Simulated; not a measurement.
Theory: DFT PBE, scalar-relativistic, plane waves, PAW, and for the lanthanide a 4f-in-core norm-conserving potential. All cells share a 660 eV cutoff and Γ-centred k meshes spaced at most about 0.3 Å⁻¹ (2π included). No spin polarisation.

All energies are static (0 K, no zero-point motion).

Two relaxed structures of PrBr3:

A.

```xyz
8
Lattice="7.3086 -2.9645 0.0000 7.3086 2.9645 0.0000 -1.3616 0.0000 7.4587" Properties=species:S:1:pos:R:3 pbc="T T T"
Pr    9.3637   -0.8272    3.8125
Pr   10.0445    0.8272    0.0832
Br    2.5399    0.6798    1.1588
Br    1.8591   -0.6798    4.8882
Br   11.6356    0.5424    2.5370
Br   10.9548   -0.5424    6.2663
Br    7.6907    0.5428    1.8171
Br    7.0099   -0.5428    5.5465
```

B.

```xyz
4
Lattice="3.4755 2.0066 3.7090 -3.4755 2.0066 3.7090 0.0000 -4.0131 3.7090" Properties=species:S:1:pos:R:3 pbc="T T T"
Pr    0.0000    0.0000    0.0000
Br    1.1881   -2.0578    5.5635
Br    1.1881    2.0578    5.5635
Br   -2.3761    0.0000    5.5635
```

**Question.** Which would you expect to be lower, and how large is the difference?

**Answer.** A is lower, by 47 meV/atom. A has space group Cc (No. 9), 40.4 Å³/atom and a gap of 3.12 eV on its mesh; B has space group R32 (No. 155), 38.8 Å³/atom and a gap of 3.28 eV. Counting Br atoms around Pr (those within 1.25 times the shortest such distance or 1.15 times the sum of covalent radii, 1.27 where that leaves under three), A has Pr 7 and B has Pr 6. In A, around Pr lie 6 Br at 2.94–3.07 Å and 1 Br at 3.30 Å; Br on its first site is surrounded by 2 Pr at 3.02–3.07 Å and 1 Pr at 3.30 Å; Br on its second site has 2 Pr at 2.94 Å; 1 more site not described. In B, Pr is surrounded by 6 Br at 2.95 Å; around Br lie 2 Pr at 2.95 Å. Origin: A, invented, then shaken at random and relaxed again; B, invented. Shaken at random and relaxed again, B came back. The lowest form computed isn't among them: it has space group P6_3/m (No. 176), 31.6 Å³/atom, is reached from a cell as deposited in COD and lies 47 meV/atom below the best shown. Checks on B: no imaginary mode at Γ (other wave vectors untested).

No dispersion correction is applied, so the spacing and binding between layers, chains or molecules are poorly described (Cc), and this can change margins and order among such cells. Kohn–Sham gaps at this level usually fall short of measured ones. Cells without such a test can be saddle points. Some candidate types were left out of the draw beforehand, so a known form may be missing.

The lanthanide is trivalent by construction, without f bands, f moments or other valences.
